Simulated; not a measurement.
## YZn: from pressures at one cell to lattice constants

```cif
data_structure
_symmetry_space_group_name_H-M 'Fm-3m'
_symmetry_Int_Tables_number 225
_cell_length_a 5.9260
_cell_length_b 5.9260
_cell_length_c 5.9260
_cell_angle_alpha 90.000
_cell_angle_beta 90.000
_cell_angle_gamma 90.000
_cell_volume 208.10
loop_
_atom_site_label
_atom_site_type_symbol
_atom_site_symmetry_multiplicity
_atom_site_Wyckoff_symbol
_atom_site_fract_x
_atom_site_fract_y
_atom_site_fract_z
_atom_site_occupancy
Y1 Y 4 a 0.00000 0.00000 0.00000 1
Zn1 Zn 4 b 0.50000 0.00000 0.00000 1
```

The runs use the primitive cell with vectors (0.000, 2.963, 2.963), (2.963, 0.000, 2.963), (2.963, 2.963, 0.000) Å, to which the k mesh refers.

The structure is cubic, space group Fm-3m (No. 225). Conventional cell: a = 5.926 Å, b = 5.926 Å, c = 5.926 Å, α = 90.00°, β = 90.00°, γ = 90.00°. Around Y (site symmetry m-3m) lie 6 Zn at 2.96 Å. Zn (site symmetry m-3m) is surrounded by 6 Y at 2.96 Å.

Structure from Materials Project entry mp-179 (possibly hypothetical), not relaxed further.

Spin polarisation is left out, and whether a magnetic state lies lower isn't shown here.

All-electron LAPW, scalar-relativistic.

Sampling and basis: a Γ-centred 11×11×11 k mesh, Fermi–Dirac smearing of 0.05 eV, basis error target 0.5 meV/atom, no spin polarisation.

With r²SCAN, a Birch–Murnaghan fit over five volumes gives V0 = 25.63 Å³/atom, B0 = 56.2 GPa and B0′ = 4.03. At the listed cell (26.01 Å³/atom) the functionals give these pressures:

| functional | P (GPa) |
| --- | --- |
| r²SCAN | -0.80 |
| LDA | -4.54 |
| PBEsol | -2.57 |
| PBE | -0.16 |

**Question.** Taking the stiffness at this cell, B = B0 + B0′P = 52.9 GPa, to hold for all functionals, estimate each one's zero-pressure volume for this shape.

**Answer.** Murnaghan's form from the cell, V0 = V (1 − B0′P/B)^(−1/B0′), gives LDA 24.17, PBEsol 24.89, PBE 25.93 Å³/atom, against 25.63 for r²SCAN; in length, LDA -1.9 %, PBEsol -1.0 %, PBE +0.4 % from r²SCAN. Each functional's own stiffness differs, by 20 to 30 % at times, and the shifts of volume are uncertain by as much.

Time and hardware: 8 timed runs behind this (inputs of 2 atoms) took 11 to 17 s of wall time each (median 14 s), on one thread (processor not recorded). The program was a development build.
